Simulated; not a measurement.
Relaxing Li2S

All numbers below come from DFT PBE, scalar-relativistic, plane waves, PAW. Run with 420 eV cutoff, 9×9×9 k-mesh, Gaussian smearing of 0.02 eV, no spin polarisation.

What was changed in Cs2Se: Cs → Li, Se → S on all its sites, cell and atoms relaxed.

Command:

```bash
dft run input.yaml --threads 1 --pin off --max-ram 1331MiB --backend cpu --events-out ev --progress --plain --runs-dir out
```

Input:

```yaml
crystal:
  lattice:
    - [2.100818322, 1.2129080238, 3.4285118596]
    - [-2.100818322, 1.2129080238, 3.4285118596]
    - [0.0, -2.4258160475, 3.4285118596]
  atoms:
    - { symbol: Li, position: [0.7499250918, 0.7499250918, 0.7499250918] }
    - { symbol: Li, position: [0.2500749082, 0.2500749082, 0.2500749082] }
    - { symbol: S, position: [0.0, 0.0, 0.0] }
basis:
  ecutwfc: 420
kpoints:
  mp_grid: { grid: [9, 9, 9] }
hamiltonian:
  xc: pbe
scf:
  occupations: { method: gaussian, width: 0.02 }
output:
  forces: true
  stress: true
  eigenvalues: true
relax:
  adjacent_minimum: "off"
  f_tol: 0.01
  max_steps: 60
  cell: { stress_tol: 0.1 }
```

F is the free energy. Steps run on the plane waves of an earlier cell, but the last one, and at times one on the way, on a freshly chosen basis, so a repeated geometry can differ a little in energy.

Steps:

| step | F − F(1) (eV) | largest force component (eV/Å) | V (Å³/atom) | P (GPa) |
| --- | --- | --- | --- | --- |
| 1 | 0.0000 | 0.002 | 17.472 | -3.90 |
| 2 | -0.0762 | 0.002 | 15.896 | -1.03 |
| 3 | -0.0802 | 0.002 | 15.398 | 0.21 |
| 4 | -0.0804 | 0.000 | 15.477 | 0.00 |
| 5 | -0.0802 | 0.000 | 15.477 | 0.01 |

Relaxed structure:

```xyz
3
Lattice="2.0172 1.1646 3.2940 -2.0172 1.1646 3.2940 0.0000 -2.3292 3.2940" Properties=species:S:1:pos:R:3 pbc="T T T"
Li    0.0000    0.0000    7.4114
Li    0.0000    0.0000    2.4706
S     0.0000    0.0000    0.0000
```

The structure is cubic, space group Fm-3m (No. 225). Conventional cell: a = 5.705 Å, b = 5.705 Å, c = 5.705 Å, α = 90.00°, β = 90.00°, γ = 90.00°. Li (site symmetry -43m) has 4 S at 2.47 Å as nearest neighbours. S (site symmetry m-3m) has 8 Li at 2.47 Å as nearest neighbours.

The run converged. The run took about 13 core-seconds.